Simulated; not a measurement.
Wanted: the native input for a run.

```
Task                : relaxation of cell and atoms
Functional          : PBE
Dispersion          : D3(BJ)-ATM
Potentials or basis : built-in PAW
Cutoff              : 420 eV (not typed: the program's choice for these potentials)
k mesh              : 9 × 9 × 9
Occupations         : fermi-dirac, width 0.05 eV
Spin                : no spin polarisation
```

The system is CuPd (Skaergaardite).

```xyz
2
Lattice="2.9880 0.0000 0.0000 0.0000 2.9880 0.0000 0.0000 0.0000 2.9880" Properties=species:S:1:pos:R:3 pbc="T T T"
Pd    1.4940    1.4940    1.4940
Cu    0.0000    0.0000    0.0000
```

The input as run:

input.yaml

```yaml
crystal:
  lattice:
    - [2.988, 0.0, 0.0]
    - [0.0, 2.988, 0.0]
    - [0.0, 0.0, 2.988]
  atoms:
    - { symbol: Pd, position: [0.5, 0.5, 0.5] }
    - { symbol: Cu, position: [0.0, 0.0, 0.0] }
hamiltonian:
  xc: pbe
  pseudopotentials: { kind: paw }
  dispersion: d3bjatm
kpoints:
  mp_grid: { grid: [9, 9, 9] }
scf:
  occupations: { method: fermi_dirac, width: 0.05 }
output:
  forces: true
  stress: true
  eigenvalues: true
relax:
  f_tol: 0.01
  max_steps: 40
  cell: { stress_tol: 0.05 }
```

Potentials or basis: built-in PAW.

Launch:

```sh
$ dft run input.yaml --threads 2 --pin off --max-ram 5632MiB --backend cpu --events-out ev --progress --plain --runs-dir out
```

Results of the run:

```json
{
 "Relaxed volume": "13.24 Å³/atom",
 "Relaxed cell": "a = 2.981 Å, b = 2.981 Å, c = 2.981 Å, α = 90.00°, β = 90.00°, γ = 90.00°",
 "Space group after relaxing (to 0.05 Å)": "Pm-3m (No. 221)",
 "Energy gained by relaxing": "0.4 meV/atom",
 "Ionic steps": "3",
 "Pressure after relaxing": "0.0 GPa",
 "Band gap on the k mesh": "none (metal or under the smearing width)"
}
```

Caveat: the plane-wave basis is chosen anew once the cell has moved, so the energies of steps on either side of that aren't comparable; pairwise dispersion overbinds metals, which lowers pressure and volume.

Wall time 3 s on 2 threads of Intel(R) Xeon(R) Platinum 8375C CPU @ 2.90GHz (Ice Lake), on a shared host, peak memory 0.36 GiB.
